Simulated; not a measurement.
## How ScB$_{2}$ stores the work of compression

The calculation used an electronic-structure code, DFT PBEsol, scalar-relativistic, plane waves, PAW. Settings: 420 eV cutoff, 15×15×12 k-mesh, Gaussian smearing of 0.10 eV, no spin polarisation.

The relaxed crystal:

```
Sc B
1.0
     3.12623    0.00000    0.00000
    -1.56311    2.70739    0.00000
     0.00000    0.00000    3.48363
Sc B
1 2
Cartesian
  0.0000 0.0000 0.0000
  0.0000 1.8049 1.7418
  1.5631 0.9025 1.7418
```

Cell and atoms were relaxed at each target pressure within the start's symmetry (P6/mmm), at zero temperature; other phases can be more stable under pressure. H = E + PV with P the target; E is the free energy at the smearing used, whose derivative the pressure is, per atom and counted from zero pressure. The mesh named is that at zero pressure; some other pressures ran on another.

```
P (GPa) V (Å³/atom) E − E0 (meV) H − H0 (meV)
      0        9.828           0.0           0.0
      2        9.731           0.6         122.1
      5        9.594           3.6         303.0
     10        9.385          13.4         599.1
     20        9.022          47.1        1173.3
     40        8.451         151.9        2261.8
```

Problem. Thermodynamics gives dH/dP = V along a relaxed path. Integrate V over P by the trapezoid rule and compare with the computed enthalpies.

Solution. With 1 eV/Å³ = 160.22 GPa, each step adds the mean volume times ΔP / 160.22:
| P (GPa) | ∫V dP (meV) | H − H0 (meV) | difference (meV) |
| --- | --- | --- | --- |
| 2 | 122.1 | 122.1 | 0.0 |
| 5 | 303.0 | 303.0 | 0.0 |
| 10 | 599.2 | 599.1 | 0.0 |
| 20 | 1173.6 | 1173.3 | 0.3 |
| 40 | 2264.2 | 2261.8 | 2.3 |

V(P) curves upward, so the trapezoid rule runs high; integrating a smooth curve through the same points puts that excess at about 2.2 meV at 40 GPa, against the 2.3 meV found.

Problem. At 40 GPa, how much of the enthalpy change is stored energy and how much is the PV term?

Solution. E rises by 152 meV/atom and PV is 40 × 8.451 / 160.22 = 2110 meV/atom, so PV makes 93 % of ΔH. So between rival structures at high pressure a small difference in volume can outweigh the difference in energy: 1 % of this volume is worth 21.1 meV/atom at this pressure.

Problem. What bulk modulus do the lowest pressures give, and how is the compression shared among the axes?

Solution. From the pressures that the runs reached, -2.01 GPa (9.930 Å³) and 2.01 GPa (9.731 Å³), B = −ΔP/Δln V = 4.02 / 0.0202 = 199 GPa, a mean over that range. The linear compressibilities −Δln(length)/ΔP are 1.51 along a, 1.51 along b, 2.02 along c (in TPa⁻¹). With fixed angles they add up to 1/B: 5.03 against 5.03. Softest: c, at 40 % of the volume change per axis.

Run times: 7 of the runs behind this (inputs of 3 atoms) took 11 to 96 s of wall time each (median 15 s), on one thread of AMD EPYC 7571 (where recorded). For example: PBEsol cell relaxation, 96 s. Launch command of the longest: `dft run input.yaml --threads 1 --pin off --max-ram 2560MiB --backend cpu --events-out ev --progress --plain --runs-dir out`. Some hosts were shared with other jobs. The program was a development build.
